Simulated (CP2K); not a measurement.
Runs of CP2K 2026.2 on Al2O3. The typed cell holds 10 atoms: a = 5.309 Å, b = 5.579 Å, c = 5.204 Å, α = 108.91°, β = 119.79°, γ = 63.64°. The cell comes from a database or a generator and needn't be the stable form of this composition.

```csv
level,cutoff radius of the dispersion sum (A),cutoff of the non-local correlation (Ry),gap on the mesh (eV),pressure (GPa),largest force (eV/Å)
PBEsol+D3(BJ),20,-,2.64,17.1,18.08
PBEsol,-,-,2.64,19.1,18.08
PBEsol+rVV10,-,300,(a),18.8,(b)
PBEsol+D3,20,-,2.64,17.6,18.08
PBEsol+D3(BJ)+ATM,20,-,2.64,17.3,18.08
PBEsol+D4,20,-,2.64,17.6,18.07
```

Alike in all rows: task single point; potentials or basis POTENTIAL_UZH Al GTH-PBE-q3, O GTH-PBE-q6; DZVP-MOLOPT-PBE-GTH basis; no spin polarisation; cell all atoms moved at random; k mesh 5 × 4 × 5; smearing fermi-dirac 0.05 eV.

Problem. Fill in the values left out.

Solution. (a) 2.62; (b) 18.09.

Caveats: the potentials were made for another functional, which shifts forces and pressure; an odd mesh through Γ misses points on the zone boundary, where band edges often lie; the basis of atomic orbitals isn't converged, which shifts pressures, moduli and gaps.

Timing: 6 timed runs behind this (inputs of 10 atoms) took 1.7 to 3.2 min of wall time each (median 1.7 min), on one thread of Arm Neoverse V1. Of these: PBEsol+D3(BJ) single point, 1.7 min; PBEsol single point, 1.7 min; PBEsol+D3 single point, 1.7 min; PBEsol+D4 single point, 1.7 min. This isn't a like-for-like benchmark. The hosts were shared with other jobs.
